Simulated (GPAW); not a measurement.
Wanted: an ASE script for a GPAW 26.7.0 run.

```yaml
Task: band structure
Functional: LDA
Potentials_or_basis: the program's PAW data sets (release 1.2.1) made for this functional
Cutoff: 800 eV
Basis: pw
k_mesh: 5 × 5 × 5
Occupations: fermi-dirac, width 0.05 eV
Spin: no spin polarisation
Maxiter: 150
Band_path: GXYSGZS1NPY1Z,XP
Band_points: 60
```

Crystal: SiO2.

```xyz
6
Lattice="-2.4773 2.4773 3.6557 2.4773 -2.4773 3.6557 2.4773 2.4773 -3.6557" Properties=species:S:1:pos:R:3 pbc="T T T"
Si    0.0000    2.4773    1.8278
Si    0.0000    0.0000    0.0000
O    -0.4795    3.7159    0.9139
O    -1.2386    1.9978    2.7418
O     1.2386    2.9568    2.7418
O     0.4795    1.2386    0.9139
```

The cell comes from a database or a generator and needn't be the stable form of this composition.

These files were run (other wordings do the same):

run.py

```python
from ase import Atoms
from ase.dft.bandgap import bandgap
from ase.io import write
from ase.units import GPa
from gpaw import GPAW, PW

atoms = Atoms(['Si', 'Si', 'O', 'O', 'O', 'O'],
              cell=[[-2.4772904627, 2.4772904627, 3.6556712422],
                    [2.4772904627, -2.4772904627, 3.6556712422],
                    [2.4772904627, 2.4772904627, -3.6556712422]],
              scaled_positions=[[0.75, 0.25, 0.5],
                                [0.0, 0.0, 0.0],
                                [0.875, 0.02821387, 0.65321387],
                                [0.77821387, 0.125, 0.15321387],
                                [0.97178613, 0.625, 0.84678613],
                                [0.375, 0.22178613, 0.34678613]],
              pbc=True)

calc = GPAW(mode=PW(800),
            xc='LDA',
            kpts={'size': (5, 5, 5), 'gamma': True},
            occupations={'name': 'fermi-dirac', 'width': 0.05},
            nbands=30,
            convergence={'density': 1e-05, 'energy': 1e-05},
            maxiter=150,
            txt='gpaw.txt')
atoms.calc = calc
energy = atoms.get_potential_energy()
forces = atoms.get_forces()
stress = atoms.get_stress()
calc.write('gs.gpw')
write('result.traj', atoms)
print(f'Energy: {energy:.6f} eV')
print('Forces (eV/A):')
print(forces.round(4))
print('Stress (GPa):', (stress / GPa).round(3))
print('Fermi level:', round(calc.get_fermi_level(), 4), 'eV')
print(f'Gap: {bandgap(calc)[0]:.4f} eV, direct: {bandgap(calc, direct=True)[0]:.4f} eV')

path = atoms.cell.bandpath('GXYSGZS1NPY1Z,XP', npoints=60, eps=1e-4)
bs_calc = calc.fixed_density(kpts=path, symmetry='off', nbands=48,
                             convergence={'bands': 'CBM+6.0', 'eigenstates': 1e-6}, txt='bands.txt')
bs = bs_calc.band_structure()
bs.write('bs.json')
print(f'Gap on the path: {bandgap(bs_calc)[0]:.4f} eV')
```

Potentials or basis: the program's PAW data sets (release 1.2.1) made for this functional, pw.

The run is started by

```sh
$ OMP_NUM_THREADS=1 python run.py
```

Results of the run:

```
Pressure                : 1.7 GPa
Largest force           : 0.164 eV/Å
Band gap on the k mesh  : 5.73 eV, direct
Band gap along the path : 5.73 eV, direct
```

Wall time 3.1 min on 1 thread of Arm Neoverse V2 (shared host), peak memory 0.59 GiB.
